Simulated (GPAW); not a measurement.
Be3N2:

```
N Be
1.0
     2.70023    0.00000    0.00000
    -1.35012    2.33847    0.00000
     0.00000    0.00000    4.47233
N Be
2 3
Direct
  0.66667 0.33333 0.25294
  0.33333 0.66667 0.74706
  0.33333 0.66667 0.35037
  0.66667 0.33333 0.64963
  0.00000 0.00000 0.00000
```

The cell comes from a database or a generator and needn't be the stable form of this composition.

The cell isn't the ideal one: volume scaled by 0.88.

- Program: GPAW 26.7.0
- Task: relaxation of cell and atoms
- Functional: LDA
- Potentials or basis: the program's PAW data sets (release 1.2.1) made for this functional
- Cutoff: 800 eV
- Basis: pw
- k mesh: 11 × 11 × 6
- Occupations: gaussian, width 0.05 eV
- Spin: no spin polarisation

At the start: pressure 28.5 GPa; volume 5.65 Å³/atom.

Q: Where does the relaxation end?

A: Over 19 steps the energy falls by 50.7 meV/atom and the volume is 6.20 Å³/atom (+9.8 %); space group P-3m1 (No. 164, to 0.05 Å).

The path:
```tsv
step	energy change (eV)	largest force (eV/Å)	pressure (GPa)	volume (Å³)
1	0.0000	0.5696	28.45	28.24
2	-0.0370	0.3463	25.99	28.41
3	-0.0929	0.0236	21.54	28.74
4	-0.1488	0.3416	15.89	29.21
5	-0.1972	0.4901	9.88	29.80
6	-0.2350	0.3887	4.24	30.43
7	-0.2530	0.0827	-0.58	31.08
8	-0.2531	0.0760	-0.56	31.08
9	-0.2531	0.0630	-0.52	31.07
10	-0.2533	0.0449	-0.46	31.07
11	-0.2534	0.0237	-0.39	31.07
12	-0.2534	0.0117	-0.31	31.06
13	-0.2534	0.0211	-0.22	31.06
14	-0.2534	0.0373	-0.14	31.05
15	-0.2534	0.0476	-0.06	31.04
16	-0.2534	0.0495	0.00	31.04
17	-0.2535	0.0416	0.06	31.03
18	-0.2535	0.0231	0.09	31.03
19	-0.2536	0.0078	0.11	31.02
```

Final structure:
```
N Be
1.0
     2.79107    0.00000    0.00000
    -1.39554    2.41714    0.00000
     0.00000    0.00000    4.59812
N Be
2 3
Direct
  0.66667 0.33333 0.25197
  0.33333 0.66667 0.74803
  0.33333 0.66667 0.35111
  0.66667 0.33333 0.64889
  0.00000 0.00000 0.00000
```

Caveat: the data sets keep Ga 3d, Li 1s and Be 1s frozen, and some such compounds lay over 1.5 % in volume off other programs; the real-space grid changes only in steps as the cell moves.

Cost: the LDA cell relaxation behind this (5 atoms in its input) took 9.8 min of wall time on one thread of Arm Neoverse V1. The host was shared with other jobs, which can slow a run.
